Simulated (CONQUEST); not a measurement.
Crystal: CsH.

```
Cs H
1.0
     4.50851    0.00000    0.00000
     0.00000    4.50851    0.00000
     0.00000    0.00000    6.37600
Cs H
2 2
Direct
  0.00000 0.00000 0.00000
  0.50000 0.50000 0.50000
  0.00000 0.00000 0.50000
  0.50000 0.50000 0.00000
```

| Item | Value |
| --- | --- |
| Program | CONQUEST 1.3 |
| Task | single point |
| Functional | PBEsol |
| Potentials or basis | PseudoDojo NC PBEsol, DZP, grid cutoff 120 Ha |
| k mesh | 6 × 6 × 4 |
| Occupations | fermi-dirac, width 0.05 eV |
| Spin | no spin polarisation |

On this cell: pressure -0.2 GPa; largest force zero by symmetry; band gap on the k mesh 2.08 eV.

The same run follows on a disturbed copy (atoms moved at random, drawn with an rms of 0.05 Å):

```
Cs H
1.0
     4.50851    0.00000    0.00000
     0.00000    4.50851    0.00000
     0.00000    0.00000    6.37600
Cs H
2 2
Direct
  0.00806 0.99623 0.00585
  0.50806 0.49623 0.50586
  0.00443 0.00498 0.49742
  0.50443 0.50498 0.99742
```

Q: What changes?

A: The energy moves by +0.7 meV/atom; pressure -0.2 GPa; largest force 0.036 eV/Å; band gap on the k mesh 2.08 eV.

Forces on the atoms (eV/Å):
```
Cs  -0.006  0.019 -0.030
Cs  -0.006  0.019 -0.030
H    0.008 -0.020  0.027
H    0.008 -0.020  0.027
```

Caveats: the box holds several primitive cells, so bands are folded and the points are those of the box's own zone; spin-orbit coupling is left out, which moves the levels of the heavy elements; the basis of atomic orbitals isn't converged, which shifts pressures, moduli and gaps; the run breaks the cell's symmetry a little (some runs).

A k mesh can miss the band edges.

Of two timed runs behind this (PBEsol single point), the shorter needed 73 s of wall time and the longer 86 s, on one thread of Intel Xeon Platinum 8375C (Ice Lake). Launch command: `OMP_NUM_THREADS=1 Conquest`. The hosts were shared, so the times are rough.
